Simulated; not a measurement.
A sound run on Ni3Ge (Pm-3m), total moment held at 0.15 μB (DFT, LDA, PAW with the program's default frozen-core files, scalar-relativistic):

```yaml
crystal:
  lattice:
    - [3.5303341067, 0.0, 0.0]
    - [0.0, 3.5303341067, 0.0]
    - [0.0, 0.0, 3.5303341067]
  atoms:
    - { symbol: Ni, position: [0.5, 0.0, 0.5], spin: 0.05 }
    - { symbol: Ni, position: [0.0, 0.5, 0.5], spin: 0.05 }
    - { symbol: Ni, position: [0.5, 0.5, 0.0], spin: 0.05 }
    - { symbol: Ge, position: [0.0, 0.0, 0.0] }
magnetization:
  spin_polarized: true
  initial_magnetization: 0.15
  spin_locking: { lock_magnetization: hard }
kpoints:
  mp_grid: { grid: [8, 8, 8] }
scf:
  occupations: { method: fermi_dirac, width: 0.05 }
  lower_state_search: "off"
hamiltonian:
  xc: lda
  pseudopotentials: { kind: paw }
output:
  forces: true
  stress: true
  eigenvalues: true
```

It converged in 10 iterations. Site moments (μB): Ni1 0.05, Ni2 0.05, Ni3 0.05, Ge4 0.00. Cell moment 0.15 μB. Pressure -7.72 GPa.

The input is then changed, output keys apart:

```diff
+  mixing: { algorithm: anderson, beta: 0.001, ndim: 1 }
+  max_iter: 100
```

Task: What happens?

Result: The run converged. Free energy -21537.2414 eV against -21537.2414 eV, cell moment 0.15 μB, pressure -7.72 GPa. The change did no harm here: the energy is that of the sound run to 1 meV per atom.
```
Warning: This run holds its total moment fixed (magnetization.spin_locking.lock_magnetization: hard) and mixes its density by anderson or broyden (scf.mixing.algorithm, typed or taken by auto). Slabs with a fixed moment have converged under broyden above another state at the same moment, at the default mixing steps and at smaller ones, and under scf.lower_state_search: standard, light or off a sta …
Warning: output.stress: scf.convergence.dr2_threshold = 1e-7 eV (the SCF's general default) is looser than the 4e-10 eV advised for a printed stress (1e-10 eV for each atom of the cell: 4). What an SCF threshold leaves in a stress goes as its square root, and in the free energy as the threshold itself, and one threshold admits the most on a small cell: of the crystals measured, under no hybrid fun …
Engine: dft
Pseudopotentials: kind: paw
Pseudopotential: Ni, paw, valence charge 18, recommended cutoff 420 eV (normal), Ni.paw
Pseudopotential: Ge, paw, valence charge 14, recommended cutoff 420 eV (normal), Ge.paw
Functional definition: SPW92
  exchange = slater_x
  correlation = pw_c
Crystal: 4 atoms, lattice volume = 43.999 Å³
Basis set: ecut = 420 eV, 847 PW (Γ)
Bands: 41, of which v1, the nominal top of the filled ones, is band 34 counted from 1 (33 counted from 0)
Symmetry: 48 space group operations
Space group: Pm-3m (ITA 221), of the structure as read, at distance tolerance 3.5e-5 Å
[...]
  atom   3  Ni     0.00000000    -0.00000000    -0.00000000
  atom   4  Ge     0.00000000     0.00000000     0.00000000
  max |Σ_I F_I| component: 6.81e-29 eV/Å
--- Stress (GPa, compression-positive) ---
       -7.722409       0.000000       0.000000
       -0.000000      -7.722409       0.000000
        0.000000       0.000000      -7.722409
  P = ⅓ Tr σ = -7.7224 GPa (-77.224 kbar)
--- Band table (eV; the first three rows and the last of 70) ---
  k-point 0 ↑: bands = ["-84.0203", "-83.9861", "-83.9861", "-44.9235", "-44.9235", "-44.9235", "-44.8688", "-44.8688", "-44.8688", "-44.7162", "-44.7162", "-44.7162", "-6.4330", "-6.4330", "-6.4186", "-6.4186", "-6.4186", "5.7264", "13.3863", "14.4664", "14.4664", "14.8478", "14.8478", "14.8478", "16.8096", "16.8096", "16.8096", "17.3313", "17.3313", "17.3313", "17.6976", "17.6976", "17.9923", "1 …
  k-point 1 ↑: bands = ["-84.0192", "-83.9872", "-83.9861", "-44.9207", "-44.9207", "-44.9197", "-44.8697", "-44.8697", "-44.8691", "-44.7206", "-44.7181", "-44.7181", "-6.4323", "-6.4291", "-6.4186", "-6.4186", "-6.4185", "5.9027", "13.3808", "14.1657", "14.5877", "14.8209", "14.8209", "14.8903", "16.4270", "16.4270", "16.7599", "16.8174", "17.5204", "17.5204", "17.6801", "17.6967", "17.9174", "1 …
  k-point 2 ↑: bands = ["-84.0160", "-83.9904", "-83.9861", "-44.9134", "-44.9134", "-44.9100", "-44.8725", "-44.8725", "-44.8697", "-44.7317", "-44.7228", "-44.7228", "-6.4306", "-6.4198", "-6.4186", "-6.4186", "-6.4180", "6.4093", "12.5880", "14.0152", "14.7213", "14.7213", "14.9209", "15.0037", "16.1232", "16.1232", "16.3931", "16.6291", "17.3705", "17.3705", "17.4724", "17.6284", "17.7631", "1 …
  k-point 34 ↓: bands = ["-83.9326", "-83.9326", "-83.9326", "-44.8882", "-44.8882", "-44.8882", "-44.8051", "-44.7588", "-44.7588", "-44.7588", "-44.6143", "-44.6143", "-6.4324", "-6.4324", "-6.4324", "-6.3947", "-6.3947", "9.2388", "14.1828", "14.1828", "14.1828", "14.4958", "14.4958", "14.4958", "16.1296", "16.1296", "16.1296", "16.9816", "16.9816", "16.9816", "17.1476", "17.1476", "17.7786", " …
```

Of two timed runs behind this (inputs of 4 atoms), the shorter took 4.2 s of wall time and the longer 37 s, on 2 threads of Arm Neoverse V1. Launch command: `dft run input.yaml --threads 2 --pin off --max-ram 6144MiB --backend cpu --events-out ev --progress --plain --runs-dir out`. The hosts were shared with other jobs. The program was a development build.
